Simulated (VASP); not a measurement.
Crystal: Ta2O5.

```
Ta O
1.0
     3.67700    0.00000    0.00000
     0.00000    3.89700    0.00000
     0.00000    0.00000    6.21700
Ta O
2 5
Direct
  0.00000 0.00000 0.00000
  0.50000 0.00000 0.50000
  0.00000 0.50000 0.00000
  0.50000 0.00000 0.00000
  0.50000 0.50000 0.50000
  0.00000 0.00000 0.68100
  0.00000 0.00000 0.31900
```

Program: VASP 6.6.1. Alike in all runs: level LDA; potentials or basis VASP PAW LDA potentials, release 64 (Ta_pv, O); no spin polarisation; cell as given; k mesh 5 × 5 × 4; cutoff (eV) 520; smearing gaussian 0.02 eV. Hardware: 1 thread of AMD EPYC 7571 (shared host).

Task: Order these runs on this cell by their wall time, lowest first.
A. task electric field gradients; further INCAR settings ALGO = Normal; EDIFF = 1e-08
B. task density of states; k mesh for the DOS 8 × 8 × 6; occupations for the DOS tetrahedron; further INCAR settings ALGO = Fast; EDIFF = 1e-06
C. task dielectric tensor; further INCAR settings ALGO = Fast; EDIFF = 1e-08

Result: A (170 s), B (580 s), C (1900 s).

Caveats: spin-orbit coupling is left out, which moves the levels of the heavy elements (some runs); an odd mesh through Γ misses points on the zone boundary, where band edges often lie (some runs); the gap is small at this level, which inflates the dielectric constant (some runs).
